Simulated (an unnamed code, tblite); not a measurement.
BaSrO$_{2}$: GFN2-xTB, run from Python

These are simulated results from tblite 0.8.0, not measurements. The cell began as a database structure and was relaxed with r2SCAN in plane waves (unnamed code). It may be hypothetical. All runs are without spin polarisation.

It is tetragonal, P4/mmm (No. 123); conventional cell a = 3.800 Å, c = 5.368 Å, 19.38 Å³ an atom. Around Ba lie 6 O at 2.68–2.69 Å; around Sr lie 6 O at 2.68–2.69 Å; around O lie 2 Ba at 2.68 Å and 4 Sr at 2.69 Å; around O lie 2 Sr at 2.68 Å and 4 Ba at 2.69 Å.

tblite solves periodic systems at the zone centre alone, so the script builds a cluster of 3×3×2 conventional cells (72 atoms), which folds in a coarse mesh of k points.

Input script:

```python
import json
from ase import Atoms
from ase.build import make_supercell
from ase.units import Bohr, GPa, Hartree
from tblite.interface import Calculator

atoms = Atoms(['Ba', 'Sr', 'O', 'O'],
              cell=[[3.799585, -0.0, 0.0], [0.0, 3.799585, 0.0], [0.0, 0.0, 5.368412]],
              scaled_positions=[[0.5, 0.5, 0.5], [-0.0, 0.0, 0.0], [0.5, 0.5, -0.0], [0.0, 0.0, 0.5]],
              pbc=True)
cluster = make_supercell(atoms, [[3, 0, 0], [0, 3, 0], [0, 0, 2]])
calc = Calculator('GFN2-xTB', cluster.numbers, cluster.positions / Bohr, lattice=cluster.cell[:] / Bohr, periodic=cluster.pbc)
calc.set('temperature', 0.02 / Hartree)
calc.set('max-iter', 150)
res = calc.singlepoint()
levels = res.get('orbital-energies') * Hartree
nv = round(res.get('orbital-occupations').sum() / 2)
cells = len(cluster) // len(atoms)
out = {'energy_per_cell': res.get('energy') * Hartree / cells, 'homo': levels[nv - 1], 'lumo': levels[nv],
       'stress': (-res.get('virial') * Hartree / cluster.get_volume() / GPa).tolist(), 'charges': res.get('charges')[:len(atoms)].tolist(), 'electrons': 2 * nv / cells}
json.dump(out, open('results.json', 'w'))
for key, value in out.items():
    print(key, value)
```

Command: `python run.py`.

The log:

```
------------------------------------------------------------
  cycle        total energy    energy error   density error
------------------------------------------------------------
      1     -140.7832615832  -1.4089876E+02   5.6418552E-01
      2     -159.0499247026  -1.8266663E+01   4.2451185E-01
      3     -153.4694849240   5.5804398E+00   2.5472791E-01
      4     -23.02525820123   1.3044423E+02   9.4649280E-01
      5     -127.3949294879  -1.0436967E+02   3.8748482E-01
      6     -165.4643554394  -3.8069426E+01   1.4069057E-01
      7     -166.0928855413  -6.2853010E-01   1.2764597E-01
      8     -166.0661430408   2.6742501E-02   1.5101923E-01
      9     -165.8269814488   2.3916159E-01   1.0762319E-01
     10     -165.9526951494  -1.2571370E-01   5.4063717E-02
     11     -166.1217441511  -1.6904900E-01   3.7817971E-02
     12     -166.1836409487  -6.1896798E-02   2.2497700E-02
     13     -166.1967108543  -1.3069906E-02   1.9192915E-02
     14     -166.1956245621   1.0862922E-03   1.7600287E-02
     15     -166.2039157343  -8.2911722E-03   1.3295704E-02
     16     -166.2032396309   6.7610338E-04   1.1401706E-02
     17     -166.2126944819  -9.4548510E-03   1.1907315E-02
     18     -166.2137286342  -1.0341523E-03   1.0480361E-02
     19     -166.2133632979   3.6533631E-04   1.0889564E-02
     20     -166.2124882335   8.7506441E-04   1.1674419E-02
     21     -166.2145686749  -2.0804415E-03   1.0505168E-02
     22     -166.2152970259  -7.2835092E-04   9.4857257E-03
     23     -166.2148735681   4.2345777E-04   1.0291721E-02
     24     -166.2157234127  -8.4984466E-04   9.2348373E-03
     25     -166.2163299927  -6.0657990E-04   5.5476066E-03
     26     -166.2163789815  -4.8988835E-05   5.0489379E-03
     27     -166.2163628881   1.6093408E-05   5.0897819E-03
     28     -166.2163699592  -7.0710984E-06   4.2209627E-03
     29     -166.2163753625  -5.4033178E-06   3.3289129E-03
     30     -166.2163906476  -1.5285148E-05   3.2192860E-03
     31     -166.2163298769   6.0770782E-05   3.2327887E-03
     32     -166.2163630890  -3.3212178E-05   2.7743069E-03
     33     -166.2163976257  -3.4536634E-05   2.3807618E-03
     34     -166.2163737285   2.3897131E-05   2.4414274E-03
     35     -166.2163919975  -1.8268954E-05   2.2340164E-03
     36     -166.2163892402   2.7572689E-06   1.9637281E-03
     37     -166.2164021058  -1.2865622E-05   1.6909777E-03
     38     -166.2164039540  -1.8481134E-06   1.6484098E-03
     39     -166.2163953302   8.6237887E-06   1.4769241E-03
     40     -166.2164014567  -6.1264923E-06   1.0745951E-03
     41     -166.2164151453  -1.3688677E-05   7.8707674E-04
     42     -166.2164120671   3.0782101E-06   7.4718223E-04
     43     -166.2164195544  -7.4872548E-06   5.4032736E-04
     44     -166.2164223852  -2.8307953E-06   4.9351747E-04
     45     -166.2164225858  -2.0062583E-07   4.9550861E-04
     46     -166.2164208106   1.7752343E-06   5.3198060E-04
     47     -166.2164224620  -1.6514589E-06   4.9900188E-04
     48     -166.2164229575  -4.9547683E-07   4.9869547E-04
     49     -166.2164200263   2.9312287E-06   5.3905992E-04
     50     -166.2164219748  -1.9485481E-06   5.3333807E-04
     51     -166.2164191304   2.8443957E-06   5.9549021E-04
     52     -166.2164193529  -2.2250424E-07   5.5837360E-04
     53     -166.2164215086  -2.1556259E-06   4.8758302E-04
     54     -166.2164200936   1.4149388E-06   5.1999040E-04
     55     -166.2164209778  -8.8417559E-07   4.9142212E-04
     56     -166.2164225500  -1.5722360E-06   4.3157420E-04
     57     -166.2164222537   2.9637795E-07   4.4462484E-04
     58     -166.2164226394  -3.8572895E-07   4.1621792E-04
     59     -166.2164239342  -1.2948502E-06   3.4044807E-04
     60     -166.2164249375  -1.0032724E-06   2.8700651E-04
     61     -166.2164256625  -7.2498199E-07   2.4589686E-04
     62     -166.2164258846  -2.2214994E-07   2.2314187E-04
     63     -166.2164266774  -7.9279249E-07   1.5920164E-04
     64     -166.2164266310   4.6482995E-08   1.6156820E-04
     65     -166.2164266147   1.6254518E-08   1.5589386E-04
     66     -166.2164270135  -3.9883258E-07   1.3010070E-04
     67     -166.2164271844  -1.7083741E-07   1.2283403E-04
     68     -166.2164272229  -3.8536001E-08   1.2055205E-04
     69     -166.2164271453   7.7625060E-08   1.2792065E-04
     70     -166.2164272558  -1.1055246E-07   1.2279255E-04
     71     -166.2164271324   1.2340109E-07   1.3095492E-04
     72     -166.2164269816   1.5084737E-07   1.4129274E-04
     73     -166.2164272467  -2.6516074E-07   1.2832419E-04
     74     -166.2164269505   2.9623786E-07   1.4631532E-04
     75     -166.2164271485  -1.9796914E-07   1.4432741E-04
     76     -166.2164272156  -6.7156151E-08   1.4019458E-04
     77     -166.2164271083   1.0736761E-07   1.4832245E-04
     78     -166.2164272615  -1.5323496E-07   1.4322691E-04
     79     -166.2164271825   7.8957129E-08   1.4987034E-04
     80     -166.2164271503   3.2285783E-08   1.6500550E-04
     81     -166.2164275291  -3.7885656E-07   1.4881198E-04
     82     -166.2164275657  -3.6560948E-08   1.3440122E-04
     83     -166.2164276335  -6.7800300E-08   1.2252686E-04
     84     -166.2164275807   5.2780592E-08   1.2744315E-04
     85     -166.2164275824  -1.6771651E-09   1.1088760E-04
     86     -166.2164276348  -5.2437315E-08   9.8550221E-05
     87     -166.2164275856   4.9244704E-08   1.0581173E-04
     88     -166.2164276144  -2.8798581E-08   8.5457211E-05
     89     -166.2164276048   9.5355119E-09   8.8375408E-05
     90     -166.2164275769   2.7889769E-08   9.0721557E-05
     91     -166.2164276017  -2.4761107E-08   8.1079552E-05
     92     -166.2164275933   8.4409066E-09   8.1995089E-05
     93     -166.2164276083  -1.5016980E-08   7.0352523E-05
     94     -166.2164276816  -7.3369961E-08   5.4867172E-05
     95     -166.2164277424  -6.0746601E-08   4.2207787E-05
     96     -166.2164277365   5.8471414E-09   4.4962800E-05
     97     -166.2164277624  -2.5869980E-08   3.7292111E-05
     98     -166.2164277764  -1.3969412E-08   3.2487868E-05
     99     -166.2164277705   5.8938667E-09   3.3731744E-05
    100     -166.2164277748  -4.3595492E-09   3.2112469E-05
    101     -166.2164277739   9.9663566E-10   3.2385283E-05
    102     -166.2164277747  -8.7783292E-10   3.3202214E-05
    103     -166.2164277831  -8.3865643E-09   2.9958180E-05
    104     -166.2164277845  -1.3762360E-09   3.0285104E-05
    105     -166.2164277959  -1.1385310E-08   3.0275359E-05
    106     -166.2164278066  -1.0753809E-08   2.4482953E-05
    107     -166.2164278229  -1.6239227E-08   1.6849293E-05
------------------------------------------------------------

energy_per_cell -251.27663228219268
homo -12.657412160705062
lumo -12.65741215998579
stress [[-15.078794917353536, -6.680977789000315e-06, -9.959225951963739e-06], [-6.680977789079964e-06, -15.07879491742353, -9.959369658076273e-06], [-9.959225952032579e-06, -9.959369657963591e-06, -16.370787776972065]]
charges [0.3155175997347416, 0.6680811510102448, -0.5048123432727967, -0.4787499428496602]
electrons 16.0
```

The cycle table is in hartree for the whole cluster, and the lines after it are in eV (the energy for one cell). The printed stress is in GPa and positive in compression, and the pressure is its mean diagonal.

GFN2-xTB gives no gap at the points read. On the same cell, plane-wave PBE (unnamed code, 6×6×6 k points and the special points) gives a gap of 2.24 eV and r2SCAN a gap of 2.62 eV; on shared hosts these took about 6.5 and 15 core-seconds on the 4-atom cell. Spin-orbit coupling, left out in all these runs, can cut or reorder the gap by tenths of an eV, up to about 1 eV with Pb or Bi. This method closes a gap that PBE finds, a failure in kind.

The same script was run on cells scaled at fixed shape and fractional coordinates:

```
volume (Å³/atom)  energy (meV/atom)  pressure (GPa, positive in compression)  gap (eV)
           17.05             -226.2                                   -15.84      0.03
           18.21             -113.0                                   -15.66      0.00
           19.38                0.0                                   -15.51      0.00
           20.54              111.2                                   -15.19      0.00
           21.70              219.8                                   -14.72      0.00
```

The minimum lies beyond the smallest of these volumes.

xTB was fitted mostly to molecules, and a small cluster samples few k points, so gaps, pressures and kinks along a curve can be far from a solid's.

The runs are scalar-relativistic, without spin-orbit coupling.
